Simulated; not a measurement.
The system is YbS.

```
Yb S
1.0
     0.00000    2.83850    2.83850
     2.83850    0.00000    2.83850
     2.83850    2.83850    0.00000
Yb S
1 1
Direct
  0.50000 0.50000 0.50000
  0.00000 0.00000 0.00000
```

Base run:

```yaml
Program: an electronic-structure code
Functional: PBEsol
Potentials_or_basis: built-in PAW
Cutoff: "420 eV (not typed: the program's choice for these potentials)"
k_mesh: 8 × 8 × 8
Occupations: fermi-dirac, width 0.05 eV
Spin: collinear spin, ferromagnetic start
Starting_moments: "[1.0, 0.0] μB"
Hubbard_terms: Yb f U = 3 eV
```

Its results: band gap on the k mesh none (metal or under the smearing width); pressure -3.9 GPa; net moment 0.00 μB per cell.

Problem. The run is repeated on the same cell with these changes: hubbard terms from Yb f U = 3 eV to Yb f U = 6 eV. What comes out?

Solution. Band gap on the k mesh 0.84 eV, indirect (least direct gap 1.21 eV); pressure -2.4 GPa; net moment 0.00 μB per cell.

Caveats: the magnetic or orbital state may not be the lowest; spin-orbit coupling is left out, which moves the levels of the heavy elements; the PAW data sets come from PBE, with cores solved anew for the run's functional, which leaves a small shift of forces and pressure.

A k mesh can miss the band edges.

Timing: two timed runs behind this (inputs of 2 atoms) needed 26 s of wall time each, on 2 threads of Arm Neoverse V2. Launch command: `dft run input.yaml --threads 2 --pin off --max-ram 5632MiB --backend cpu --events-out ev --progress --plain --runs-dir out`. The hosts were shared with other jobs. The program was a development build.
